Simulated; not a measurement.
# CuCl2 (I4/mmm): settings compared

The runs below take CuCl2 through band structure, with revPBE, BLYP, r2SCAN.

Program: an electronic-structure code. These are calculated values, not measurements. Logs are shortened: lines on timing, memory, paths and dates and some standing lists are left out, and cuts for length are marked.

### 1 Starting point

The structure is tetragonal, space group I4/mmm (No. 139). The conventional cell has a = 4.510 Å, b = 4.510 Å, c = 13.720 Å, α = 90.00°, β = 90.00°, γ = 90.00°. Cu (site symmetry 4/mmm) is surrounded by 4 Cl at 2.25 Å. Cl (site symmetry mmm) has 2 Cu at 2.25 Å as nearest neighbours.

Measurements of this composition are mostly on another form, of space group No. 12.

### 2 Band structure, revPBE

Input file input.yaml:

```yaml
crystal:
  lattice:
    - [-2.254859, 2.254859, 6.859903]
    - [2.254859, -2.254859, 6.859903]
    - [2.254859, 2.254859, -6.859903]
  atoms:
    - { symbol: Cu, position: [0.0, 0.0, 0.0] }
    - { symbol: Cl, position: [0.0, 0.5, 0.5] }
    - { symbol: Cl, position: [0.5, 0.0, 0.5] }
hamiltonian:
  xc: revpbe
  pseudopotentials: { kind: paw }
kpoints:
  mp_grid: { grid: [8, 8, 8] }
  band_path:
    path:
      - [[0.0, 0.0, 0.0], [-0.5, 0.5, 0.0], [-0.5, 0.5, -0.0540222707], [-0.2770111353, 0.2770111353, -0.2770111353], [0.0, 0.0, 0.0], [0.5, 0.5, -0.5], [0.2770111353, 0.7229888647, -0.7229888647], [0.0, 0.5, -0.5], [-0.25, 0.75, -0.25], [0.0540222707, 0.9459777293, -0.5], [0.5, 0.5, -0.5]]
      - [[-0.5, 0.5, 0.0], [-0.25, 0.75, -0.25]]
    npoints: 14
scf:
  occupations: { method: fermi_dirac, width: 0.05 }
  n_extra_bands: 7
output:
  forces: true
  stress: true
  eigenvalues: true
  fatbands: false
  write_density: true
  write_potential: true
  elf: true
  volumetric_format: npy
```

Potentials or basis: built-in PAW.

The run is started by

```sh
$ dft run input.yaml --threads 2 --pin off --max-ram 5632MiB --backend cpu --events-out ev --progress --plain --runs-dir out
```

Output:

```text
Warning: RAYON_NUM_THREADS=2 ignored (pool sized by the plan → 2); use --threads N
scf.n_extra_bands = 7 over 17 filled bands (N_el = 33.0): the run solves 24 bands
Engine: dft, aarch64-unknown-linux-gnu
Pseudopotentials: kind: paw
Pseudopotential: Cu, paw, valence charge 19, recommended cutoff 420 eV (normal), Cu.paw
Pseudopotential: Cl, paw, valence charge 7, recommended cutoff 420 eV (normal), Cl.paw
Functional definition: revPBE
  parameter kappa = 1.245
  parameter beta = 0.06672455060314922
  exchange = pbe_x(kappa = kappa, mu = beta*pi^2/3)
  correlation = pbe_c(beta = beta)
Crystal: 3 atoms, lattice volume = 139.514 Å³
Basis set: ecut = 420 eV, 2759 PW (Γ), exchange–correlation on 108×108×108 points (8 copies of the dense FFT grid, shifted against one another)
Bands: 24, of which v1, the nominal top of the filled ones, is band 17 counted from 1 (16 counted from 0)
Symmetry: 16 space group operations
Space group: I4/mmm (ITA 139), of the structure as read, at distance tolerance 5.2e-5 Å
k-points: 59 of 512
Non-local potential: Cu, projectors of the file, l = 0: 3, l = 1: 2, l = 2: 3, l = 3: 1
Non-local potential: Cl, projectors of the file, l = 0: 2, l = 1: 2, l = 2: 2
PAW form: soft (Blöchl's): semilocal exchange-correlation on the pseudo side does not see the compensation charge
PAW frozen core: Cu, regenerated for the run's functional, and the local potential with it (the file was generated under x = pbe(κ = 0.804, μ = 0.2195149727645171), c = pbe(β = 0.06672455060314922))
PAW frozen core: Cl, regenerated for the run's functional, and the local potential with it (the file was generated under x = pbe(κ = 0.804, μ = 0.2195149727645171), c = pbe(β = 0.06672455060314922))
PAW one-centre angular grid: Cu, 590 points (default); XC on 64 Gauss nodes
PAW one-centre angular grid: Cl, 110 points (default); XC on 64 Gauss nodes
Initial density: superposition of atomic densities (neutral atoms: chi_scale 0, normalization atom), corrected by the library's trained network
Initial wavefunctions: pseudopotential atomic-orbital guess
Functional: x = revpbe(κ = 1.245, μ = 0.2195149727645171), c = pbe(β = 0.06672455060314922)
SCF iter   1: F=—  HF=-8794.346051 eV  |F-HF|=—  |Δ(HF+E_count)|=         —  Δρ=8.94e-3  dr2=8.20e-2  ethr=1.77e-3  ⟨swp⟩=6.5  Hψ=7569  notcnv=0  defer=16
preconditioner: auto → LDOS  [insulator: Δε(μ)=0.155 eV  Ē_g=11.970 eV  σ=0.050 eV  W_gap=0.58  n_scr=24 (ndim 8)  ℏωp=15.7 eV  f_vac=0.523  D(μ)=1.33/eV (n_scr^D=2)  ε∞_Penn≈2.7  β→1.0]
SCF iter   2: F=—  HF=-8794.341230 eV  |F-HF|=—  |Δ(HF+E_count)|=   4.82e-3  Δρ=8.87e-3  dr2=6.64e-2  ethr=2.48e-4  ⟨swp⟩=3.1  Hψ=2863  notcnv=0  defer=160
SCF iter   3: F=—  HF=-8794.337029 eV  |F-HF|=—  |Δ(HF+E_count)|=   4.20e-3  Δρ=1.91e-3  dr2=4.29e-3  ethr=2.01e-4  ⟨swp⟩=2.0  Hψ=2006  notcnv=0  defer=160
SCF iter   4: F=—  HF=-8794.337187 eV  |F-HF|=—  |Δ(HF+E_count)|=   1.58e-4  Δρ=6.02e-4  dr2=3.57e-4  ethr=1.30e-5  ⟨swp⟩=2.0  Hψ=1589  notcnv=0  defer=160
SCF iter   5: F=—  HF=-8794.336988 eV  |F-HF|=—  |Δ(HF+E_count)|=   1.99e-4  Δρ=1.01e-4  dr2=9.87e-6  ethr=1.08e-6  ⟨swp⟩=2.0  Hψ=1926  notcnv=0  defer=160
SCF iter   6: F=—  HF=-8794.336999 eV  |F-HF|=—  |Δ(HF+E_count)|=   1.07e-5  Δρ=1.56e-5  dr2=2.69e-7  ethr=2.99e-8  ⟨swp⟩=2.0  Hψ=2293  notcnv=0  defer=160
SCF iter   7: F=-8794.336999 eV  HF=-8794.336999 eV  |F-HF|=9.01e-9  |Δ(HF+E_count)|=   5.44e-8  Δρ=3.86e-6  dr2=1.27e-8  ethr=3.03e-10  ⟨swp⟩=14.6  Hψ=10704  notcnv=0
SCF 1 converged in 7 iterations: F = -8794.336999 eV  dr2 = 1.27e-8
NSCF: frozen V_eff on 156 k-points
WARN: The output density's exchange-correlation potential varies sharply where the density is thin. Do not read a vacuum level from v_tot or v_xc, or from such a field of the output density. On a cell that repeats whose density bears no net charge and no dipole along the vacuum's axis use v_es (v_loc + v_h of the components); under efield.dipole_correction with no amplitude use v_es + v_field, which holds any external_charges[].barrier, or the levels of the report's work_function block, which leave it out; under a non-zero efield.amplitude the vacuum is tilted and has no level; on a cell that repeats and bears such a dipole with no correction it is tilted too, and efield.dipole_correction with no amplitude gives each side of its ramp a level where efield: is served; in a cell that repeats whose density bears a net charge (total_charge, or a fill off its count) it is curved and has none; of a slab under crystal.periodic whose density bears no net charge use v_es, which has a level on each side, short of where the two are joined; of another it falls or rises all the way out and has none; of a slab beside external_charges read slab_vacuum_level instead, which it has where they leave it neutral. The grid or the basis barely resolves most such structure, and the values can differ between equally converged runs; as a rule a tighter scf.convergence.dr2_threshold does not remove it. Where the density itself ripples (under the LDA too) a higher basis.ecutwfc lessens it. The files hold the spikes' plane waves up to the density's cutoff. Files: v_tot_of_output_density and the like, and their columns of v_z.tsv (output.write_potential); v_xc_of_output_density and the like, and their columns of v_comp_z.tsv (output.write_potential_components). Measured: with its Gaussian average of σ = 0.25 Å subtracted twice, the exchange-correlation potential is over 0.1 eV at 35222 of the grid points where the equally averaged density (valence and model cores) is under 1e-3 e/Å³, and 3.01 eV at the most among them, at an averaged density of 1.3e-4 e/Å³. The input density's (outcome.potential() and, of a run that writes arrays, v_tot and v_xc) is over 0.1 eV, so measured, at 35228 points of its own thin density, 2.99 eV at the most. See output.write_potential in the manual, Limitations
SCF converged after 7 iterations
Free energy (F): -8794.336999 eV
Harris-Foulkes:  -8794.336999 eV  (|F-HF|=9.01e-9)
Internal energy: -8794.318927 eV  (E = F + TS)
E sigma→0 (E₀):  -8794.327963 eV
Entropy (-TS):   -0.018071 eV (-6.024 meV/atom)
Fermi energy:    -1.746749 eV
--- Per-component energies (eV) ---
  E_band       = -792.363181
  E_kinetic    = 619.016599
  E_local      = -9459.600996  (includes V_loc(G=0)·N_el)
  E_nonlocal   = 452.265218
  E_hartree    = 4202.154057
  E_xc         = -301.454046
  E_vxc        = -355.538276  (∫ρ·V_xc dr)
  E_paw        = -2994.622574  (= ΣΔE_a)
  E_vpaw       = -452.826290  (= ΣTr[D̂ρ^β])
  E_aug_tail   = 0.000471  (compensation charges beyond the density's cutoff)
  E_ewald      = -1311.985403
  E_core_change = -0.092254  (= ΣΔE_core)
  E_smearing   = -0.018071  (= −TS)
  E_closure    = -0.000000  (closes the sum)
  Σ components = -8794.336999   (vs F -8794.336999, Δ=0.00e0)
--- Forces (eV/Å), atoms counted from 1 ---
  atom   1  Cu     0.00000000     0.00000000     0.00000000
  atom   2  Cl     0.00000000     0.00000000    -0.00000000
  atom   3  Cl     0.00000000     0.00000000    -0.00000000
  max |Σ_I F_I| component: 8.99e-29 eV/Å
--- Stress (GPa, compression-positive) ---
        1.502788       0.000000       0.000000
        0.000000       1.502788       0.000000
        0.000000      -0.000000      -0.008597
  P = ⅓ Tr σ = 0.9990 GPa (9.990 kbar)
--- Band table (eV; the first three rows and the last of 59) ---
  k-point 0: bands = ["-113.3868", "-70.9078", "-70.9078", "-70.3419", "-16.3811", "-15.2532", "-5.5380", "-5.5380", "-4.0745", "-3.7006", "-3.3561", "-3.2554", "-3.2554", "-3.0353", "-2.7509", "-2.4244", "-2.4244", "1.5029", "3.9771", "6.2500", "7.4259", "8.4854", "8.4854", "8.7314"]
  k-point 1: bands = ["-113.3868", "-70.9078", "-70.9078", "-70.3419", "-16.2882", "-15.3166", "-5.8776", "-5.6004", "-4.1159", "-3.9829", "-3.5061", "-3.1631", "-3.0877", "-3.0035", "-2.5854", "-2.5436", "-2.0964", "2.1565", "4.2445", "5.8458", "7.8322", "7.8394", "8.5788", "9.0517"]
  k-point 2: bands = ["-113.3868", "-70.9078", "-70.9078", "-70.3419", "-16.0474", "-15.4629", "-6.6364", "-5.7689", "-4.7425", "-4.1771", "-3.8679", "-2.8966", "-2.6910", "-2.6409", "-2.5465", "-2.2842", "-1.3157", "3.5320", "4.8927", "5.0731", "7.3912", "8.4352", "8.4615", "9.2656"]
  k-point 58: bands = ["-113.3868", "-70.9078", "-70.9078", "-70.3419", "-16.3810", "-15.2533", "-5.5383", "-5.5383", "-4.0934", "-3.7006", "-3.3562", "-3.2553", "-3.2553", "-3.0324", "-2.7480", "-2.4244", "-2.4244", "1.5826", "4.2619", "5.6909", "8.0694", "8.2237", "8.7353", "8.7728"]
```

Wall time 9.8 s (2 threads of Arm Neoverse V2, shared host); peak memory 0.64 GiB.

Results:

| Item | Value |
| --- | --- |
| Free energy | -8794.3370 eV |
| Pressure | 1.0 GPa |
| Band gap on the k mesh | none (metal or under the smearing width) |

Levels at the corners of the path, in eV from the Fermi level:
| point | band 12 | band 13 | band 14 | band 15 | band 16 | band 17 | band 18 | band 19 | band 20 | band 21 |
| --- | --- | --- | --- | --- | --- | --- | --- | --- | --- | --- |
| Γ | -1.51 | -1.51 | -1.29 | -1.00 | -0.68 | -0.68 | 3.25 | 5.72 | 8.00 | 9.17 |
| X | -1.08 | -0.80 | -0.32 | -0.32 | 0.20 | 1.96 | 5.42 | 8.26 | 8.46 | 8.50 |
| Y | -1.08 | -0.81 | -0.36 | -0.33 | 0.14 | 1.84 | 5.48 | 8.00 | 8.38 | 8.39 |
| S | -1.62 | -1.50 | -1.34 | -0.53 | -0.43 | -0.35 | 6.45 | 6.51 | 7.92 | 8.30 |
| Γ | -1.51 | -1.51 | -1.29 | -1.00 | -0.68 | -0.68 | 3.25 | 5.72 | 8.00 | 9.17 |
| Z | -1.51 | -1.51 | -1.29 | -1.00 | -0.68 | -0.68 | 3.33 | 6.01 | 7.44 | 9.82 |
| S1 | -1.62 | -1.50 | -1.34 | -0.53 | -0.43 | -0.35 | 6.45 | 6.51 | 7.92 | 8.30 |
| N | -1.63 | -1.50 | -1.34 | -0.52 | -0.43 | -0.34 | 6.49 | 6.57 | 8.04 | 8.05 |
| P | -1.08 | -0.80 | -0.32 | -0.32 | 0.20 | 1.96 | 5.42 | 8.19 | 8.44 | 8.44 |
| Y1 | -1.08 | -0.81 | -0.36 | -0.33 | 0.14 | 1.84 | 5.48 | 8.00 | 8.38 | 8.39 |
| Z | -1.51 | -1.51 | -1.29 | -1.00 | -0.68 | -0.68 | 3.33 | 6.01 | 7.44 | 9.82 |
| X | -1.08 | -0.80 | -0.32 | -0.32 | 0.20 | 1.96 | 5.42 | 8.26 | 8.46 | 8.50 |
| P | -1.08 | -0.80 | -0.32 | -0.32 | 0.20 | 1.96 | 5.42 | 8.19 | 8.44 | 8.44 |

Caveat: an odd number of electrons without spin polarisation forces a metal; a magnetic or distorted state may lie lower; the run has no spin polarisation; semilocal functionals often make such compounds metallic where correlation or magnetic order opens a gap, which also shifts bond lengths; the PAW data sets come from PBE, with cores solved anew for the run's functional, which leaves a small shift of forces and pressure. With open d or f shells a metallic result of revPBE can be an artefact of self-interaction; +U or a hybrid may open a gap.

### 3 Band structure, BLYP

input.yaml, as its differences from that of step 2:

```diff
@@ -10,3 +10,3 @@
 hamiltonian:
-  xc: revpbe
+  xc: blyp
   pseudopotentials: { kind: paw }
@@ -27,5 +27 @@
   fatbands: false
-  write_density: true
-  write_potential: true
-  elf: true
-  volumetric_format: npy
```

Potentials or basis: built-in PAW.

The run is started by

```sh
$ dft run input.yaml --threads 2 --pin off --max-ram 5632MiB --backend cpu --events-out ev --progress --plain --runs-dir out
```

Output:

```text
Warning: RAYON_NUM_THREADS=2 ignored (pool sized by the plan → 2); use --threads N
basis.fft_grid_basis auto: the FFT boxes are laid along the combinations [[1, 0, 1], [0, 1, 1], [0, 0, 1]] of the cell's own vectors, 4.510, 4.510 and 7.565 Å long. The dense box has 32×32×54 points. Along the cell's own vectors, as sized, it would have 54×54×54, 2.85 times as many. Of the 16 symmetry operations that the crystal satisfies within crystal.symmetry.tolerance (time reversal apart; of a slab, those that keep its plane) the dense box along the cell's own vectors carries 16, and the one as laid loses 12 of those. basis.fft_grid_basis: typed keeps the cell's own vectors: state it where this run's energies or levels are differenced outside the engine with another run's, or held beside a run that keeps those vectors.
scf.n_extra_bands = 7 over 17 filled bands (N_el = 33.0): the run solves 24 bands
[... 3 set-up lines as earlier in the session ...]
[... 69 lines left out ...]
  P = ⅓ Tr σ = 1.4742 GPa (14.742 kbar)
--- Band table (eV; the first three rows and the last of 59) ---
  k-point 0: bands = ["-113.0077", "-70.6676", "-70.6676", "-70.1215", "-16.2123", "-15.0958", "-5.3405", "-5.3405", "-3.9342", "-3.6212", "-3.2407", "-3.1753", "-3.1753", "-2.9607", "-2.5840", "-2.2713", "-2.2713", "1.5214", "4.2365", "6.1743", "7.4103", "8.5611", "8.5611", "8.9568"]
  k-point 1: bands = ["-113.0077", "-70.6676", "-70.6676", "-70.1215", "-16.1197", "-15.1579", "-5.6860", "-5.4168", "-3.9816", "-3.8800", "-3.4019", "-3.0295", "-3.0000", "-2.9255", "-2.4659", "-2.4024", "-1.9508", "2.1850", "4.5057", "5.7934", "7.8304", "7.8857", "8.6910", "9.2528"]
  k-point 2: bands = ["-113.0077", "-70.6676", "-70.6676", "-70.1215", "-15.8801", "-15.3014", "-6.4505", "-5.6057", "-4.6132", "-4.0491", "-3.7501", "-2.8253", "-2.5923", "-2.5515", "-2.3937", "-2.1600", "-1.1779", "3.5850", "4.8751", "5.3251", "7.4259", "8.4845", "8.7002", "9.1895"]
  k-point 58: bands = ["-113.0077", "-70.6676", "-70.6676", "-70.1215", "-16.2121", "-15.0958", "-5.3408", "-5.3408", "-3.9524", "-3.6212", "-3.2407", "-3.1751", "-3.1751", "-2.9579", "-2.5812", "-2.2713", "-2.2713", "1.5893", "4.5908", "5.5932", "8.0514", "8.3093", "8.8097", "8.8097"]
```

bands.tsv:

```text
# k_distance	band_0	band_1	band_2	band_3	band_4	band_5	band_6	band_7	band_8	band_9	band_10	band_11	band_12	band_13	band_14	band_15	band_16	band_17	band_18	band_19	band_20	band_21	band_22	band_23
# fermi_ev = -1.609094
[... 174 lines left out ...]
5.845742	-111.398576	-69.058551	-69.058550	-68.512390	-13.881937	-13.881930	-5.900693	-4.239605	-3.808047	-2.489711	-2.489363	-1.149825	-0.864277	-0.342657	-0.342265	0.216175	1.952136	5.279769	8.146241	8.402281	8.442527	8.688243	9.533291	9.569557
5.862098	-111.398578	-69.058552	-69.058552	-68.512392	-13.881934	-13.881934	-5.900694	-4.239607	-3.808048	-2.489537	-2.489537	-1.149826	-0.864277	-0.342462	-0.342462	0.216175	1.952131	5.279780	8.144904	8.422294	8.422294	8.690599	9.550416	9.550416
```

It took 10 s on 2 threads of Arm Neoverse V2, shared host; peak memory 0.51 GiB.

What came out:

- Free energy: -8804.5593 eV
- Pressure: 1.5 GPa
- Band gap on the k mesh: none (metal or under the smearing width)

Levels at the corners of the path, in eV from the Fermi level:
```csv
point,band 13,band 14,band 15,band 16,band 17,band 18,band 19,band 20
Γ,-1.57,-1.35,-0.97,-0.66,-0.66,3.13,5.85,7.78
X,-0.86,-0.34,-0.34,0.22,1.95,5.28,8.25,8.37
Y,-0.87,-0.39,-0.35,0.16,1.83,5.34,7.89,8.34
S,-1.56,-1.39,-0.57,-0.46,-0.38,6.38,6.39,7.98
Γ,-1.57,-1.35,-0.97,-0.66,-0.66,3.13,5.85,7.78
Z,-1.57,-1.35,-0.97,-0.66,-0.66,3.20,6.20,7.20
S1,-1.56,-1.39,-0.57,-0.46,-0.38,6.38,6.39,7.98
N,-1.56,-1.39,-0.57,-0.45,-0.37,6.41,6.46,8.03
P,-0.86,-0.34,-0.34,0.22,1.95,5.28,8.14,8.42
Y1,-0.87,-0.39,-0.35,0.16,1.83,5.34,7.89,8.34
Z,-1.57,-1.35,-0.97,-0.66,-0.66,3.20,6.20,7.20
X,-0.86,-0.34,-0.34,0.22,1.95,5.28,8.25,8.37
P,-0.86,-0.34,-0.34,0.22,1.95,5.28,8.14,8.42
```

Caveat: an odd number of electrons without spin polarisation forces a metal; a magnetic or distorted state may lie lower; the run has no spin polarisation; semilocal functionals often make such compounds metallic where correlation or magnetic order opens a gap, which also shifts bond lengths; the PAW data sets come from PBE, with cores solved anew for the run's functional, which leaves a small shift of forces and pressure.

### 4 Band structure, r2SCAN

input.yaml, as its differences from that of step 3:

```diff
@@ -10,3 +10,3 @@
 hamiltonian:
-  xc: blyp
+  xc: r2scan
   pseudopotentials: { kind: paw }
@@ -27 +27,5 @@
   fatbands: false
+  write_density: true
+  write_potential: true
+  elf: true
+  volumetric_format: npy
```

The run is started by

```sh
$ dft run input.yaml --threads 2 --pin off --max-ram 5632MiB --backend cpu --events-out ev --progress --plain --runs-dir out
```

Wall time 24 s (2 threads of Arm Neoverse V2, shared host); peak memory 1.5 GiB.

It converged, with:

```
Free energy            : -8799.6013 eV
Pressure               : -0.3 GPa
Band gap on the k mesh : none (metal or under the smearing width)
```

Stress tensor (GPa, compression positive):
```
-0.39  0.00  0.00
 0.00 -0.39  0.00
 0.00  0.00 -0.01
```

Levels at the corners of the path, in eV from the Fermi level:
| point | band 13 | band 14 | band 15 | band 16 | band 17 | band 18 | band 19 | band 20 |
| --- | --- | --- | --- | --- | --- | --- | --- | --- |
| Γ | -1.61 | -1.43 | -1.11 | -0.75 | -0.75 | 3.71 | 6.35 | 8.54 |
| X | -1.02 | -0.45 | -0.45 | 0.18 | 2.02 | 5.78 | 8.94 | 8.95 |
| Y | -1.02 | -0.49 | -0.46 | 0.12 | 1.90 | 5.85 | 8.54 | 8.91 |
| S | -1.68 | -1.45 | -0.58 | -0.50 | -0.49 | 6.95 | 6.99 | 8.61 |
| Γ | -1.61 | -1.43 | -1.11 | -0.75 | -0.75 | 3.71 | 6.35 | 8.54 |
| Z | -1.61 | -1.43 | -1.11 | -0.75 | -0.75 | 3.78 | 6.69 | 7.91 |
| S1 | -1.68 | -1.45 | -0.58 | -0.50 | -0.49 | 6.95 | 6.99 | 8.61 |
| N | -1.68 | -1.45 | -0.57 | -0.49 | -0.47 | 6.98 | 7.07 | 8.67 |
| P | -1.02 | -0.45 | -0.45 | 0.18 | 2.02 | 5.78 | 8.70 | 9.11 |
| Y1 | -1.02 | -0.49 | -0.46 | 0.12 | 1.90 | 5.85 | 8.54 | 8.91 |
| Z | -1.61 | -1.43 | -1.11 | -0.75 | -0.75 | 3.78 | 6.69 | 7.91 |
| X | -1.02 | -0.45 | -0.45 | 0.18 | 2.02 | 5.78 | 8.94 | 8.95 |
| P | -1.02 | -0.45 | -0.45 | 0.18 | 2.02 | 5.78 | 8.70 | 9.11 |

Caveat: an odd number of electrons without spin polarisation forces a metal; a magnetic or distorted state may lie lower; the run has no spin polarisation; semilocal functionals often make such compounds metallic where correlation or magnetic order opens a gap, which also shifts bond lengths; the PAW data sets come from PBE, with cores solved anew for the run's functional, which leaves a small shift of forces and pressure. With open d or f shells a metallic result of r2SCAN can be an artefact of self-interaction; +U or a hybrid may open a gap.

### 5 Overview

```csv
level,cutoff (eV),gap on the mesh (eV),pressure (GPa)
revPBE,420,none,1.0
BLYP,420,none,1.5
r2SCAN,500,none,-0.3
```

Alike in all rows: task band structure; potentials or basis built-in PAW; no spin polarisation; cell as given; k mesh 8 × 8 × 8; smearing fermi-dirac 0.05 eV.

Every run on the cell as given and a fine mesh finds a metal. The pressure there spans -0.3 GPa (r2SCAN) to 1.5 GPa (BLYP); a positive pressure means that this level wants a larger cell, a negative one a smaller.

Caveats: an odd number of electrons without spin polarisation forces a metal; a magnetic or distorted state may lie lower; the run has no spin polarisation; semilocal functionals often make such compounds metallic where correlation or magnetic order opens a gap, which also shifts bond lengths; the PAW data sets come from PBE, with cores solved anew for the run's functional, which leaves a small shift of forces and pressure.

Absolute energies hang on the potentials; compare differences alone.
